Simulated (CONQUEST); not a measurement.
## TiAs under changes of volume

One of the cells (17.663 Å³/atom); the others are scaled copies at fixed shape and fractional positions:

```
CELL_PARAMETERS angstrom
3.68019 0.00000 0.00000
0.00000 6.02367 0.00000
0.00000 0.00000 6.37427
ATOMIC_POSITIONS crystal
As 0.00000 0.25000 0.66667
As 0.50000 0.25000 0.16667
As 0.00000 0.75000 0.33333
As 0.50000 0.75000 0.83333
Ti 0.00000 0.00000 0.00000
Ti 0.50000 0.00000 0.50000
Ti 0.00000 0.50000 0.00000
Ti 0.50000 0.50000 0.50000
```

The cell is a database's computed one.

| Property | Result |
| --- | --- |
| Program | CONQUEST 1.3 |
| Functional | PBEsol |
| Potentials or basis | PseudoDojo NC PBEsol, DZP, grid of 40 × 64 × 72 points |
| k mesh | 7 × 5 × 4 |
| Occupations | fermi-dirac, width 0.05 eV |
| Spin | no spin polarisation |

| volume (Å³/atom) | energy over the lowest point (meV/atom) | pressure (GPa) | largest force (eV/Å) |
| --- | --- | --- | --- |
| 16.603 | 19.27 | 7.2 | 0.001 |
| 16.957 | 6.63 | 4.4 | 0.002 |
| 17.310 | 0.21 | 1.5 | 0.000 |
| 17.663 | 0.00 | -1.2 | 0.001 |
| 18.017 | 5.26 | -3.4 | 0.000 |
| 18.370 | ? | ? | ? |
| 18.723 | 29.59 | -7.5 | 0.003 |

Task: What does the run at 18.370 Å³/atom give?

Result: Energy over the lowest point 15.15 meV/atom; pressure -5.5 GPa; largest force 0.002 eV/Å.

Worked out: A Birch-Murnaghan fit of order 3 (a polynomial in V^(-2/3)) to the other rows has its minimum at 17.50 Å³/atom with B0 = V·E''(V) = 126 GPa and B' = 3.9 at fixed shape and positions, which overstates the stiffness. It gives 15.19 meV/atom at 18.370 Å³/atom, against the run's 15.15, and -dE/dV = -5.6 GPa, against -5.5.

Energies are extrapolated to zero smearing.

Caveats: the basis of atomic orbitals isn't converged, which shifts pressures, moduli and gaps.

Run times: 7 timed runs behind this (PBEsol equation of state) took 2.3 to 3.3 min of wall time each (median 2.5 min), on one thread of Intel Xeon 6975P-C (Granite Rapids). Launch command: `OMP_NUM_THREADS=1 Conquest`. The hosts were shared with other jobs.
